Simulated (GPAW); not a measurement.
A run of GPAW 26.7.0 is set up as follows.

run.py

```python
from ase.eos import EquationOfState
from ase.io import Trajectory, read
from ase.units import GPa
from gpaw import GPAW, PW

atoms = read('POSCAR')

traj = Trajectory('eos.traj', 'w')
volumes, energies = [], []
for x in [0.94, 0.96, 0.98, 1.0, 1.02, 1.04, 1.06]:
    a = atoms.copy()
    a.set_cell(atoms.cell * x**(1 / 3), scale_atoms=True)
    calc = GPAW(mode=PW(800),
                xc='LDA',
                kpts={'size': (9, 9, 9), 'gamma': True},
                occupations={'name': 'fermi-dirac', 'width': 0.05},
                setups='hgh',
                nbands=-8,
                convergence={'density': 1e-05, 'energy': 1e-05},
                maxiter=150,
                txt=f'eos-{x:.2f}.txt')
    a.calc = calc
    energies.append(a.get_potential_energy(force_consistent=True))
    volumes.append(a.get_volume())
    p = -a.get_stress()[:3].mean() / GPa
    calc.write(f'eos-{x:.2f}.gpw')
    traj.write(a)
    print(f'{x:.2f} {volumes[-1]:10.4f} A^3 {energies[-1]:14.6f} eV {p:9.3f} GPa', flush=True)

v0, e0, B = EquationOfState(volumes, energies, eos='birchmurnaghan').fit()
print(f'V0 = {v0:.4f} A^3, E0 = {e0:.6f} eV, B0 = {B / GPa:.2f} GPa')
```

File POSCAR:

```
Bi
1.0
   -1.9814305318      1.9814305318      1.9814305318
    1.9814305318     -1.9814305318      1.9814305318
    1.9814305318      1.9814305318     -1.9814305318
Bi
1
Direct
    0.0000000000      0.0000000000      0.0000000000
```

Potentials or basis: HGH pseudopotentials, pw.

Run with:

```sh
$ OMP_NUM_THREADS=1 python run.py
```

(1) Predict the equilibrium volume.

(2) What does it give for the bulk modulus?

Answers

(1) 29.25 Å³/atom (rough: see the caveat).

(2) 64 GPa (rough).

Caveat: the minimum lies near or beyond the end of the volumes run; HGH potentials are hard and often keep d shells in the core, so these values are rough.

Time and hardware: a run of the LDA equation of state behind this took 36 s of wall time on one thread of AMD EPYC 9B14 (Zen 4). The host was shared with other jobs.
